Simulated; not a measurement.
## How the vibrations of BP change with volume

These are results of DFT PBE, scalar-relativistic, plane waves, PAW, not measurements. Settings: 420 eV plane-wave cutoff, Γ-centred 10×10×10 mesh, fixed occupations. No spin polarisation. Phonons by linear response, acoustic sum rule imposed.

The cell, relaxed at this level:
```cif
data_structure
_symmetry_space_group_name_H-M 'F-43m'
_symmetry_Int_Tables_number 216
_cell_length_a 4.5484
_cell_length_b 4.5484
_cell_length_c 4.5484
_cell_angle_alpha 90.000
_cell_angle_beta 90.000
_cell_angle_gamma 90.000
_cell_volume 94.10
loop_
_atom_site_label
_atom_site_type_symbol
_atom_site_symmetry_multiplicity
_atom_site_Wyckoff_symbol
_atom_site_fract_x
_atom_site_fract_y
_atom_site_fract_z
_atom_site_occupancy
B1 B 4 a 0.00000 0.00000 0.00000 1
P1 P 4 d 0.25000 0.25000 0.75000 1
```

Cells at 0.98 and 1.02 times the equilibrium volume were relaxed in shape and atoms as far as symmetry leaves them free; γ = −d ln ν / d ln V, modes matched by rank.

Q: Give the optical frequencies at Γ without the LO field (cm⁻¹) at the three volumes and the mode Grüneisen parameters.

A:
```csv
0.98 V,V,1.02 V,γ,degeneracy
816,800,784,1.01,3
```

Q: What pressures hold the two strained cells, and what bulk modulus follows?

A: 3.41 GPa at 0.98 V and -3.08 GPa at 1.02 V, so B = −dP/d ln V ≈ 162 GPa.

Q: How does the gap respond?

A: It is 1.23, 1.25 and 1.28 eV at 0.98, 1 and 1.02 V: dE_g/d ln V = 1.3 eV.

Q: And the dielectric constants (a third of the trace)?

A: ε∞: 9.15, 9.16, 9.17; ε0: 9.3, 9.3, 9.2, in order of rising volume.

Wall-clock times, where recorded: PBE single point (2 runs, 2 atoms), 1.2 to 1.3 s each on one thread of Arm Neoverse V1; PBE cell relaxation (2 atoms), 2.5 s on one thread of Intel Xeon 6975P-C (Granite Rapids); PBE phonon run (3 runs), 27 s each on one thread of Arm Neoverse V1. Launch command: `dft run input.yaml --threads 1 --pin off --max-ram 3072MiB --backend cpu --events-out ev --progress --plain --runs-dir out`. This isn't a like-for-like benchmark. The hosts were shared, and the program was a development build.
